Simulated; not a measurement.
# EuAl4: the effect of fixed moment

The system is EuAl4.

```
CELL_PARAMETERS angstrom
-2.16794 2.16794 5.59596
2.16794 -2.16794 5.59596
2.16794 2.16794 -5.59596
ATOMIC_POSITIONS crystal
Eu 0.00000 0.00000 0.00000
Al 0.38578 0.38578 0.00000
Al 0.61422 0.61422 0.00000
Al 0.25000 0.75000 0.50000
Al 0.75000 0.25000 0.50000
```

The cell is a database's computed one.

Alike in all runs:

| Property | Result |
| --- | --- |
| Program | unnamed code |
| Task | single point |
| Functional | PBE |
| Potentials or basis | built-in PAW |
| Cutoff | 420 eV (not typed: the program's choice for these potentials) |
| k mesh | 7 × 7 × 7 |
| Occupations | fermi-dirac, width 0.05 eV |

Problem. One run gave: energy over the lowest run 1397.2 meV/atom; pressure -2.2 GPa; largest force 0.26 eV/Å. Which fixed moment did it use?
A. 7
B. 3.5
C. 14
D. 5.2
E. 0

Solution. E.

```tsv
fixed moment	spin	starting moments	energy over the lowest run (meV/atom)	pressure (GPa)	largest force (eV/Å)
0	collinear spin, program default start	-	1397.2	-2.2	0.26
1.8	collinear spin, ferromagnetic start	[1.8, 0.0, 0.0, 0.0, 0.0] μB	905.5	3.6	0.35
3.5	collinear spin, ferromagnetic start	[3.5, 0.0, 0.0, 0.0, 0.0] μB	464.2	1.9	0.21
5.2	collinear spin, ferromagnetic start	[5.2, 0.0, 0.0, 0.0, 0.0] μB	139.4	0.7	0.15
7	collinear spin, ferromagnetic start	[7.0, 0.0, 0.0, 0.0, 0.0] μB	0.0	0.3	0.08
8.8	collinear spin, ferromagnetic start	[8.8, 0.0, 0.0, 0.0, 0.0] μB	169.6	1.7	0.13
10.5	collinear spin, ferromagnetic start	[10.5, 0.0, 0.0, 0.0, 0.0] μB	525.1	4.0	0.19
14	collinear spin, ferromagnetic start	[14.0, 0.0, 0.0, 0.0, 0.0] μB	1677.1	10.4	0.63
```

Caveats: the total moment is fixed, so each spin has its own Fermi level; the thresholds are loose for stress.

Cost: 8 timed runs behind this (PBE single point; inputs of 5 atoms) took 8.2 to 24 s of wall time each (median 11 s), on 2 threads of Arm Neoverse V1. Launch command: `dft run input.yaml --threads 2 --pin off --max-ram 5632MiB --backend cpu --events-out ev --progress --plain --runs-dir out`. The hosts were shared, and the program was a development build.
